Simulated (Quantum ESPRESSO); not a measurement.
# CaGe2: equation of state with PBE

CaGe2:

```xyz
3
Lattice="1.9877 1.1476 5.2476 -1.9877 1.1476 5.2476 0.0000 -2.2952 5.2476" Properties=species:S:1:pos:R:3 pbc="T T T"
Ge    0.0000    0.0000    3.1718
Ge    0.0000    0.0000   12.5710
Ca    0.0000    0.0000    0.0000
```

The cell comes from a database or a generator and needn't be the stable form of this composition.

* Program: Quantum ESPRESSO 7.5
* Task: equation of state
* Functional: PBE
* Potentials or basis: SSSP 1.3 efficiency PBE
* Cutoff: 748 eV
* Density cutoff: 5987 eV
* k mesh: 8 × 8 × 8
* Occupations: fermi-dirac, width 0.05 eV
* Spin: no spin polarisation
* Mixing beta: 0.5
* Most SCF iterations: 120
* SCF threshold: 6e-10 Ry

| Quantity | Value |
| --- | --- |
| Equilibrium volume | 24.50 Å³/atom |
| Bulk modulus at fixed shape and positions | 51 GPa |
| Pressure derivative of the bulk modulus | 5.0 |

Energy against volume, from the lowest point:
```csv
volume (Å³/atom),energy (meV/atom)
22.504,30.68
22.983,17.01
23.461,7.63
23.940,2.10
24.419,0.00
24.898,0.93
25.377,4.56
```

All runs of the series together: 14 min on 2 threads of Arm Neoverse V1, on a shared host.

Caveat: the cell was scaled at fixed shape and fractional positions, which overstates the stiffness of a crystal with free parameters, most of all of layers and chains.
